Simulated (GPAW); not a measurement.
The system is TiO.

```
Ti O
1.0
     4.08667    0.00000    0.00000
     0.00000    4.08667    0.00000
     0.00000    0.00000    4.08667
Ti O
3 3
Direct
  0.50000 0.00000 0.50000
  0.00000 0.50000 0.50000
  0.50000 0.50000 0.00000
  0.00000 0.00000 0.50000
  0.50000 0.00000 0.00000
  0.00000 0.50000 0.00000
```

The cell comes from a database or a generator and needn't be the stable form of this composition.

| Property | Result |
| --- | --- |
| Program | GPAW 26.7.0 |
| Task | relaxation of cell and atoms |
| Functional | PBEsol |
| Dispersion | D3(BJ) |
| Potentials or basis | PAW data sets generated in the run's folder for this functional |
| Cutoff | 800 eV |
| Basis | pw |
| k mesh | 6 × 6 × 6 |
| Occupations | fermi-dirac, width 0.05 eV |
| Spin | no spin polarisation |

At the start: pressure -11.6 GPa; volume 11.38 Å³/atom.

Where does the relaxation end?

Over 4 steps the energy falls by 21.9 meV/atom and the volume is 10.77 Å³/atom (-5.3 %); space group Pm-3m (No. 221, to 0.05 Å).

Step by step:
| step | energy change (eV) | largest force (eV/Å) | pressure (GPa) | volume (Å³) |
| --- | --- | --- | --- | --- |
| 1 | 0.0000 | 0.0000 | -11.62 | 68.25 |
| 2 | -0.0268 | 0.0000 | -10.51 | 67.85 |
| 3 | -0.1303 | 0.0000 | 0.80 | 64.37 |
| 4 | -0.1311 | 0.0000 | -0.05 | 64.60 |

Final structure:
```yaml
crystal:
  lattice:
    - [4.01251, 0.00000, 0.00000]
    - [0.00000, 4.01251, 0.00000]
    - [0.00000, 0.00000, 4.01251]
  atoms:
    - { symbol: Ti, position: [0.50000, 0.00000, 0.50000] }
    - { symbol: Ti, position: [0.00000, 0.50000, 0.50000] }
    - { symbol: Ti, position: [0.50000, 0.50000, 0.00000] }
    - { symbol: O, position: [0.00000, 0.00000, 0.50000] }
    - { symbol: O, position: [0.50000, 0.00000, 0.00000] }
    - { symbol: O, position: [0.00000, 0.50000, 0.00000] }
```

Caveat: the real-space grid changes only in steps as the cell moves; pairwise dispersion overbinds metals, which lowers pressure and volume.

Time and hardware: the PBEsol+D3(BJ) cell relaxation behind this (6 atoms in its input) took 3.2 min on one thread of Arm Neoverse V2. The host was shared, so the time is rough.
